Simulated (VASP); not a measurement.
HgTe:

```
Hg Te
1.0
     4.65544    0.00000    0.00000
    -2.32772    4.03173    0.00000
     0.00000    0.00000   10.42319
Hg Te
3 3
Cartesian
  3.1837 0.0000 3.4744
  -1.5918 2.7571 6.9488
  0.7359 1.2746 0.0000
  2.3949 0.0000 8.6860
  -1.1974 2.0740 1.7372
  1.1303 1.9577 5.2116
```

Measurements of this composition are mostly on another form, of space group No. 216.

| Item | Value |
| --- | --- |
| Program | VASP 6.6.1 |
| Task | relaxation of cell and atoms |
| Functional | PBEsol |
| Potentials or basis | VASP PAW PBE potentials, release 64 (Hg, Te) |
| Cutoff | 600 eV |
| k mesh | 6 × 6 × 4 |
| Occupations | gaussian, width 0.02 eV |
| Spin | no spin polarisation |

At the start: pressure -1.5 GPa; volume 32.61 Å³/atom.

Problem. How do energy, volume and symmetry change on relaxing?

Solution. Over 22 steps the energy falls by 19.0 meV/atom and the volume is 29.93 Å³/atom (-8.2 %); space group P3_121 (No. 152, to 0.05 Å).

Step by step:
```csv
step,energy change (eV),largest force (eV/Å),pressure (GPa),volume (Å³)
1,0.0000,0.0395,-1.51,195.64
2,-0.0325,0.3391,0.44,187.08
3,-0.0345,0.2763,0.03,188.68
4,-0.0452,0.2414,0.00,187.67
5,-0.0695,0.1457,0.06,184.67
6,-0.0844,0.1268,0.28,178.77
7,-0.0870,0.1441,-0.64,181.40
8,-0.0888,0.1145,-0.28,180.38
9,-0.0954,0.0987,-0.15,179.87
10,-0.1037,0.0616,0.11,178.63
11,-0.1040,0.0516,0.19,178.30
12,-0.1079,0.0397,-0.19,179.65
13,-0.1081,0.0513,-0.30,180.10
14,-0.1110,0.0353,-0.19,179.82
15,-0.1135,0.0067,0.03,179.31
16,-0.1136,0.0092,0.06,179.21
17,-0.1138,0.0097,0.01,179.47
18,-0.1139,0.0171,-0.07,179.79
19,-0.1140,0.0103,-0.02,179.68
20,-0.1140,0.0101,-0.01,179.64
21,-0.1140,0.0101,-0.01,179.62
22,-0.1140,0.0097,0.02,179.58
```

Final structure:
```yaml
crystal:
  lattice:
    - [4.51736, 0.00000, 0.00000]
    - [-2.25868, 3.91215, 0.00000]
    - [0.00000, 0.00000, 10.16123]
  atoms:
    - { symbol: Hg, position: [0.63953, 0.00000, 0.33333] }
    - { symbol: Hg, position: [0.00000, 0.63953, 0.66667] }
    - { symbol: Hg, position: [0.36047, 0.36047, 0.00000] }
    - { symbol: Te, position: [0.54252, 0.00000, 0.83333] }
    - { symbol: Te, position: [0.00000, 0.54252, 0.16667] }
    - { symbol: Te, position: [0.45748, 0.45748, 0.50000] }
```

Caveat: the PAW data sets were made with another functional, which shifts forces and pressure a little.

Timing: the PBEsol cell relaxation behind this (6 atoms in its input) took 22 min on 2 MPI ranks of Intel Xeon Platinum 8259CL (Skylake/Cascade Lake). Launch command: `mpirun -np 2 vasp_std > vasp.out`. The host was shared with other jobs, which can slow a run.
